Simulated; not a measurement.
# SiC (F-43m): charge-density difference against the sublattices

Aim: a charge-density difference against the sublattices, for SiC (F-43m), run from a script.

Computed with an electronic-structure code through its Python package. Level of theory: DFT PBE, plane waves, PAW.

**1. The system**

It takes space group F-43m (No. 216, cubic). The conventional cell has a = 4.358 Å, b = 4.358 Å, c = 4.358 Å, α = 90.00°, β = 90.00°, γ = 90.00°. Around Si (site symmetry -43m) lie 4 C at 1.89 Å. C (site symmetry -43m) has 4 Si at 1.89 Å in its first shell of neighbours.

No structure file is read: the coordinates are typed or built in the script.

**2. The script**

sic_drho.py

```python
# -*- coding: utf-8 -*-
"""Density difference of SiC against its sublattices."""

import dft as az
import numpy as np

VECTORS = np.array([
    [0.0, 2.179, 2.179],
    [2.179, 0.0, 2.179],
    [2.179, 2.179, 0.0],
])
SITES = [
    ("Si", (0.0, 0.0, 0.0)),
    ("C", (0.25, 0.25, 0.25)),
]


def on_lattice(cell):
    crystal = az.Crystal(lattice=az.Lattice.of(cell))
    for symbol, position in SITES:
        crystal = crystal.atom(symbol, position)
    return crystal


def main():
    # same cell, cutoff and mesh for the crystal and its parts
    def solve(crystal):
        return (
            crystal.calculation()
            .functional("PBE")
            .occupations(az.OccupationsMethod.FERMI_DIRAC, width=0.1)
            .basis(460, grid_basis="typed")
            .kpoints(8, 8, 8)
            .density()
            .run(threads=1)
        )


    whole = solve(on_lattice(VECTORS))
    difference = whole.density().channels[0].density_e_per_ang3.copy()
    binding = whole.report["free_energy_ev"]
    for element in ["Si", "C"]:
        part = az.Crystal(lattice=az.Lattice.of(VECTORS))
        for symbol, position in SITES:
            if symbol == element:
                part = part.atom(symbol, position)
        alone = solve(part)
        difference -= alone.density().channels[0].density_e_per_ang3
        binding -= alone.report["free_energy_ev"]
        print(f"{element} sublattice: {alone.report['n_electrons']:g} electrons, {alone.report['n_iterations']} iterations")

    voxel = abs(np.linalg.det(VECTORS)) / difference.size
    print(f"energy of the crystal less its unpolarised sublattices: {binding / len(SITES):.4f} eV/atom")
    print(f"net charge of the difference {difference.sum() * voxel:.5f} e, charge rearranged {0.5 * np.abs(difference).sum() * voxel:.3f} e")
    print(f"extremes {difference.min():.4f} and {difference.max():.4f} e/A^3")
    for (symbol, position) in SITES:
        index = tuple(int(round(p * n)) % n for p, n in zip(position, difference.shape))
        print(f"  change of the pseudo-density at the grid point nearest {symbol}: {difference[index]:+.4f} e/A^3")
    profile = difference.mean(axis=(0, 1))
    print("planar mean along the third vector:", np.round(profile[:: max(len(profile) // 12, 1)], 4))


if __name__ == "__main__":
    main()
```

**3. Running it**

Started as:

```
python sic_drho.py
```

Output:

```text
Si sublattice: 4 electrons, 6 iterations
C sublattice: 4 electrons, 6 iterations
energy of the crystal less its unpolarised sublattices: -3.9220 eV/atom
net charge of the difference -0.00000 e, charge rearranged 0.726 e
extremes -0.1364 and 0.3916 e/A^3
  change of the pseudo-density at the grid point nearest Si: -0.0225 e/A^3
  change of the pseudo-density at the grid point nearest C: +0.3916 e/A^3
planar mean along the third vector: [ 0.0103  0.0516  0.0672  0.0479  0.0149 -0.0006 -0.0037 -0.0121 -0.0303
 -0.0514 -0.0584 -0.0355]
```

It took 2 s on 1 thread of Arm Neoverse V1, shared host; peak memory 0.32 GiB.

**4. The engine's runs**

The 3 runs, in the order started:

```csv
run,system,space group,energy (eV/atom),volume (Å³/atom),SCF cycles,CPU time (s)
1,SiC (2 atoms),F-43m,-443.5792,10.35,6,0.71
2,Si (1 atom),Fm-3m,-634.9225,20.69,6,0.31
3,C (1 atom),Fm-3m,-244.3920,20.69,6,0.34
```

Energies are free energies F = E - TS of the smeared occupations. Totals carry meaning only in balanced differences at one level of theory.

**5. Results**

| quantity | value |
| --- | --- |
| crystal less its sublattices | -3.9220 eV/atom |
| runs compared | 3 |

All 3 runs converged. Notes:
- Grid values close to the nuclei reflect the PAW or pseudopotential construction, not the all-electron fields.
- Charge moved counts every rearrangement, bonding and polarisation too, and is no transfer between atoms; the bare sublattices are artificial references.
